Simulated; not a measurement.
# KIO3: a film clamped to a substrate

The calculation used DFT PBE, scalar-relativistic, plane waves, PAW. Cutoff 420 eV, Γ-centred 6×6×6 k-points, Gaussian smearing of 0.05 eV. No spin polarisation. Energies are free energies at this smearing, counted from the undisturbed cell; pressure is positive in compression.

The undisturbed cell (as given, not relaxed at this level; it stands at 0.3 GPa, and it needn't be the usual structure):

```
K I O
1.0
     3.15510    1.82160    2.67900
    -3.15510    1.82160    2.67900
     0.00000   -3.64319    2.67900
K I O
1 1 3
Direct
  0.50579 0.50579 0.50579
  0.00474 0.00474 0.00474
  0.59998 0.03538 0.05734
  0.03538 0.05734 0.59998
  0.05734 0.59998 0.03538
```

The cell (5 atoms, V0 = 92.38 Å³) is strained by p along both x and y and by q along z, fractional coordinates fixed. τp = (1/V0) ∂E/∂p = (σxx + σyy)(1 + p)(1 + q) and τq = (1/V0) ∂E/∂q = σzz(1 + p)², with tension positive.

```
     p q  ΔE (meV/atom)  τp (GPa)  τq (GPa)
 0.000   0.000           0.00     -0.54     -0.47
-0.050   0.000          75.90    -27.51     -7.47
 0.050   0.000          52.29     17.40      3.77
 0.000  -0.050          15.77     -6.54     -5.14
 0.000   0.050           8.82      4.40      3.41
```

Task: Get the second derivatives of the energy density.

Result: Central differences give A = ∂τp/∂p = 449 GPa (C11 + C22 + 2 C12), C = ∂τq/∂q = 85 GPa (C33) and the cross term B = ∂τq/∂p = 112 GPa (C13 + C23); ∂τp/∂q = 109 GPa must equal B, and any difference shows higher-order terms. Steps this large leave an error of some per cent of A or C in all of these, which can swamp a small B. The ions are clamped.

Task: A film of this crystal grows with z along the normal on a substrate that imposes p. How does its thickness respond, and what does the misfit cost?

Result: Count p and q from the stress-free cell. A free surface needs τq = 0, so q = −(B/C) p = -1.32 p. The energy density left is (A − B²/C) p²/2 = M p², with the biaxial modulus M = 151 GPa; a misfit of 1 % costs 1.74 meV/atom, against 2.59 meV/atom if the thickness were held.

Forces appear on the atoms along this scan, and letting them relax would lower the energy and soften the response.

Timing: 10 of the runs behind this (PBE single point; inputs of 5 atoms) needed 9.6 to 12 s of wall time each (median 11 s), on one thread (processor not recorded). Launch command: `dft run input.yaml --threads 1 --pin off --max-ram 1228MiB --backend cpu --events-out ev --progress --plain --runs-dir out`. The program was a development build.
